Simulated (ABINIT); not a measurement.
A run of ABINIT 10.8.3 (patched build) is set up as follows.

The input run.abi:

```
# Datasets
ndtset 2

# Pseudopotentials
pp_dirpath "./"
pseudos "Ta.hgh, Ru.hgh"

# Structure
acell 3*1.0 Angstrom
rprim
     3.1870000000     0.0000000000     0.0000000000
     0.0000000000     3.1870000000     0.0000000000
     0.0000000000     0.0000000000     3.1870000000
ntypat 2
znucl 73 44
natom 2
typat 1 2
chkprim 0
chksymtnons 0
tolsym 1.0e-6
xred
   0.4832560000   0.4766220000   0.4980110000
  -0.0338300000  -0.0168520000   0.0034260000

# Plane-wave basis
ecut 22.0

# k points
ngkpt 10 10 10
nshiftk 1
shiftk 0.0 0.0 0.0

# Exchange and correlation
ixc 7

# Bands and occupations
nband 15
occopt 7
tsmear 0.136 eV

# SCF cycle
nstep 80

# Output
prteig 0
prtebands 0
prtwf 0
prtden 0
prtpot 0

# Dataset 1: ground state
kptopt1 1
tolvrs1 1.0e-15
prtwf1 1
tolwfr1 1.0e-14
nbdbuf1 4
nline1 6

# Dataset 2: response at q = 0 to atomic displacements
rfphon2 1
rfatpol2 1 2
rfdir2 1 1 1
getwfk2 1
kptopt2 2
nqpt2 1
qpt2 0.0 0.0 0.0
tolvrs2 1.0e-8
```

Contents of mrgddb.in:

```
merged_DDB
TaRu
2
runo_DS1_DDB
runo_DS2_DDB
```

anaddb.abi

```
ddb_filepath "merged_DDB"
output_file "anaddb.abo"
outdata_prefix "ana"
asr 1
chneut 0
dipdip 0
dieflag 0
enunit 0
eivec 1
nph1l 1
qph1l 0.0 0.0 0.0 1.0
```

Potentials or basis: HGH LDA.

Command:

```bash
$ abinit run.abi > log 2>&1
$ mrgddb < mrgddb.in > mrgddb.log 2>&1
$ anaddb anaddb.abi > anaddb.log 2>&1
```

(1) Estimate the highest phonon frequency at Γ.

(2) Predict the band gap on the k mesh.

Results:

(1) 110 cm⁻¹.

(2) none (metal or under the smearing width).

Caveat: the atoms weren't relaxed first, which shifts response properties; the cell is more than 3 GPa from zero pressure, which shifts response properties; HGH potentials are hard and often keep d shells in the core, so these values are rough.

Timing: the LDA phonon run behind this needed 15 min (wall time) on one thread of Intel Xeon 6975P-C (Granite Rapids). The host was shared with other jobs.
